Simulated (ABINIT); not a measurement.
SiS2:

```
S Si
1.0
    -2.77961    2.77961    4.33698
     2.77961   -2.77961    4.33698
     2.77961    2.77961   -4.33698
S Si
4 2
Direct
  0.65799 0.62500 0.53299
  0.37500 0.90799 0.03299
  0.87500 0.34201 0.96701
  0.09201 0.12500 0.46701
  0.00000 0.00000 0.00000
  0.75000 0.25000 0.50000
```

The cell comes from a database or a generator and needn't be the stable form of this composition.

Base run:

* Program: ABINIT 10.8.3 (patched build)
* Functional: PBEsol
* Potentials or basis: JTH PAW PBE v2.0
* Cutoff: 544 eV
* k mesh: 7 × 7 × 7
* Occupations: fermi-dirac, width 0.05 eV
* Spin: no spin polarisation

Its results: band gap on the k mesh 3.12 eV, indirect (least direct gap 3.21 eV); pressure -0.1 GPa; largest force 0.148 eV/Å.

Task: The run is repeated on the same cell with these changes: functional from PBEsol to LDA; potentials or basis from JTH PAW PBE v2.0 to JTH PAW LDA v2.0. What comes out?

Result: Band gap on the k mesh 3.05 eV, indirect (least direct gap 3.15 eV); pressure -1.8 GPa; largest force 0.035 eV/Å.

Caveats: the PAW data sets were made with another functional, which shifts forces and pressure a little (some runs).

A k mesh can miss the band edges.

Wall times with 6 atoms in the input: LDA band structure, 9.7 min; PBEsol band structure, 17 min. They ran on one thread of Arm Neoverse V2. Launch command: `abinit run.abi > log 2>&1`. Each time covers all that its run computed. The hosts were shared with other jobs, which can slow a run.
